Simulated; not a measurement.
## ZnPt3 under strains and displacements

Computed with an electronic-structure code, DFT PBE, scalar-relativistic, plane waves, PAW.

Plane waves to 420 eV, a k mesh through Γ of 10×10×10 on the computed 4-atom cell and Gaussian smearing (0.10 eV); no spin polarisation.

Reference cell:

```
Zn Pt
1.0
     3.89300    0.00000    0.00000
     0.00000    3.89300    0.00000
     0.00000    0.00000    3.89300
Zn Pt
1 3
Direct
  0.00000 0.00000 0.00000
  0.00000 0.50000 0.50000
  0.50000 0.00000 0.50000
  0.50000 0.50000 0.00000
```

Each variant moves atoms of this cell by the vectors given, if any (Å), and then applies a symmetric strain (tensor components, Cartesian axes). The reference cell isn't relaxed at this level. Energies are per atom at zero smearing, counted from the lowest variant. Pressure is positive in compression.

1. strain (xx yy zz yz xz xy, %) -3.16 -0.18 2.36 -3.00 -2.19 -1.99; moves: Zn1 (-0.012, 0.009, -0.001); Pt2 (-0.016, 0.020, -0.013); Pt3 (-0.009, -0.004, 0.019); Pt4 (0.037, -0.025, -0.005)
2. strain (xx yy zz yz xz xy, %) 1.28 0.26 -0.70 -0.29 0.13 -0.76; moves: Zn1 (-0.042, -0.045, 0.035); Pt2 (0.140, -0.028, -0.025); Pt3 (-0.044, 0.079, 0.032); Pt4 (-0.054, -0.007, -0.042)
3. no strain; moves: Pt3 (-0.038, 0.192, 0.111)

```tsv
variant	ΔE (meV/atom)	P (GPa)	largest force (eV/Å)	gap on mesh (eV)	space group
1	?	?	?	?	?
2	31.2	8.54	2.90	0	P1
3	35.3	10.42	3.38	0	P1
```

Question: Give the withheld rows.

Answer:
```
variant  ΔE (meV/atom) P (GPa) largest force (eV/Å) gap on mesh (eV) space group
      1            0.0    11.52                  0.62                 0           P1
```

Spin-orbit coupling is left out, which matters for the bands of heavy elements.

Time and hardware: 3 timed runs behind this (PBE single point; inputs of 4 atoms) took 37 to 51 s of wall time each, on one thread (processor not recorded). The program was a development build.
